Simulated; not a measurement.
**CoCl₂: easy axis and anisotropy energy**

The calculation used an electronic-structure code, DFT PBE, scalar-relativistic, plane waves, PAW.

```
CELL_PARAMETERS angstrom
3.54001 0.00000 0.00000
-1.77001 3.06574 0.00000
0.00000 0.00000 5.97251
ATOMIC_POSITIONS crystal
Co 0.00000 0.00000 0.00000
Cl 0.66667 0.33333 0.77826
Cl 0.33333 0.66667 0.22174
```

```json
{"plane-wave cutoff": "420 eV", "Γ-centred k-mesh": "12×12×6", "occupation rule": "Fermi–Dirac smearing, 0.05 eV", "list of starting moments (μB, in atom order)": "3 0 0", "check for lower electronic states after the SCF": "on"}
```

The collinear run ends with site moments (μB) Co +2.51, Cl +0.18 (×2). Spin–orbit coupling is added by second variation and the force theorem on a 12×12×6 mesh; directions are Cartesian, energies count from the first, and the spread is the standard deviation over meshes with a half or a third of the points along each axis, so the figures are rough.

Problem. Which of the directions (0.00, 0.00, 1.00), (1.00, 0.00, 0.00), (0.87, 0.50, 0.00), (0.71, 0.00, 0.71), (0.61, 0.35, 0.71) is easiest, and how large is the anisotropy?

Solution. (0.00, 0.00, 1.00) is lowest; the hardest direction lies 0.83 meV per cell above it (spread 0.013 meV).

```
         direction energy (meV/cell) spread (meV/cell) orbital moment Co1 (μB)
(0.00, 0.00, 1.00)              0.000               0.00                    0.142
(1.00, 0.00, 0.00)              0.830               0.01                    0.182
(0.87, 0.50, 0.00)              0.830               0.01                    0.182
(0.71, 0.00, 0.71)              0.414               0.01                    0.162
(0.61, 0.35, 0.71)              0.416               0.01                    0.161
```

Cost: 1 run of about 1.6 core-minutes, on Arm Neoverse V1 (shared hosts).